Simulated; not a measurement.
**MnSe: course of a relaxation**

All numbers below come from DFT r2SCAN, scalar-relativistic, plane waves, PAW. Run with 500 eV cutoff, 14×14×14 k-mesh, Gaussian smearing of 0.10 eV, collinear spin.

What was changed: relaxed at 25 GPa.

With moments and this functional the run may sit in a state above the lowest one.

Other phases may be more stable at this pressure.

Command:

```bash
dft run input.yaml --threads 1 --pin off --max-ram 2560MiB --backend cpu --events-out ev --progress --plain --runs-dir out
```

Input:

```yaml
crystal:
  lattice:
    - [0.0, 2.735466692, 2.735466692]
    - [2.735466692, 0.0, 2.735466692]
    - [2.735466692, 2.735466692, 0.0]
  atoms:
    - { symbol: Mn, position: [0.0, 0.0, 0.0], spin: 4.68 }
    - { symbol: Se, position: [0.75, 0.75, 0.75] }
basis:
  ecutwfc: 500
kpoints:
  mp_grid: { grid: [14, 14, 14] }
hamiltonian:
  xc: r2scan
scf:
  occupations: { method: gaussian, width: 0.1 }
output:
  forces: true
  stress: true
  eigenvalues: true
  populations: true
magnetization:
  spin_polarized: true
relax:
  adjacent_minimum: "off"
  f_tol: 0.008
  max_steps: 50
  cell: { stress_tol: 0.08, p_target: 25.0 }
```

F is the free energy. Steps run on the plane waves of an earlier cell, but the last one, and at times one on the way, on a freshly chosen basis, so a repeated geometry can differ a little in energy. The relaxation lowers the enthalpy F + PV at the target pressure, so F itself can rise.

Steps:

```json
{"step": "1", "F − F(1) (eV)": "0.0000", "largest force component (eV/Å)": "0.000", "V (Å³/atom)": "20.469", "P (GPa)": "19.03"}
{"step": "2", "F − F(1) (eV)": "0.2770", "largest force component (eV/Å)": "0.000", "V (Å³/atom)": "19.433", "P (GPa)": "23.89"}
{"step": "3", "F − F(1) (eV)": "0.3443", "largest force component (eV/Å)": "0.000", "V (Å³/atom)": "19.212", "P (GPa)": "24.96"}
{"step": "4", "F − F(1) (eV)": "0.3452", "largest force component (eV/Å)": "0.000", "V (Å³/atom)": "19.212", "P (GPa)": "24.94"}
```

Relaxed structure:

```xyz
2
Lattice="0.0000 2.6783 2.6783 2.6783 0.0000 2.6783 2.6783 2.6783 0.0000" Properties=species:S:1:pos:R:3 pbc="T T T"
Mn    0.0000    0.0000    0.0000
Se    4.0174    4.0174    4.0174
```

It takes space group F-43m (No. 216, cubic). Conventional cell: a = 5.357 Å, b = 5.357 Å, c = 5.357 Å, α = 90.00°, β = 90.00°, γ = 90.00°. Mn (site symmetry -43m) has 4 Se at 2.32 Å as nearest neighbours. Se (site symmetry -43m) is surrounded by 4 Mn at 2.32 Å.

The run converged. It took 3.9 min on 1 thread of Arm Neoverse V1, with other jobs on the host, peak memory 0.64 GiB.